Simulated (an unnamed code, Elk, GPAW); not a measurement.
# One calculation of Pb, 3 ways

```
Pb
1.0
     0.00000    3.43900    3.43900
     3.43900    0.00000    3.43900
     3.43900    3.43900    0.00000
Pb
2
Cartesian
  1.7195 1.7195 1.7195
  0.0000 0.0000 0.0000
```

This isn't the form of Pb at room conditions, which is fcc.

Alike in all runs: task equation of state; functional LDA; k mesh 7 × 7 × 7; occupations fermi-dirac, width 0.05 eV; no spin polarisation; no spin-orbit coupling. LDA stands for any of its common fits.

```csv
program and potentials,plane-wave cutoff (eV),notes,equilibrium volume (Å³/atom),bulk modulus (GPa)
"Elk, all-electron APW+lo, large basis",-,-,39.87,34.0
"unnamed code, all-electron LAPW, scalar-relativistic",-,-,39.80,33.8
"GPAW, the program's PAW data sets (release 1.2.1) made for this functional",600,-,39.39,34.4
```

The equilibrium volume spans 39.39 (GPAW, the program's PAW data sets (release 1.2.1) made for this functional) to 39.87 Å³/atom (Elk, all-electron APW+lo, large basis), with all-electron results at 39.80 to 39.87. The bulk modulus spans 33.8 (unnamed code, all-electron LAPW, scalar-relativistic) to 34.4 GPa (GPAW, the program's PAW data sets (release 1.2.1) made for this functional), with all-electron results at 33.8 to 34.0. For a metal such a mesh isn't converged, which the comparison doesn't need.

The functional is the same throughout but for its coding, so the spread measures potentials, basis and numerics; runs on potential files found faulty are left out.

Wall-clock times with 2 atoms in the input: LDA equation of state in the unnamed code, 4.3 min on one thread of Intel Xeon at 2.5 GHz (Skylake/Cascade Lake). The hosts were shared with other jobs. The unnamed code was a development build.
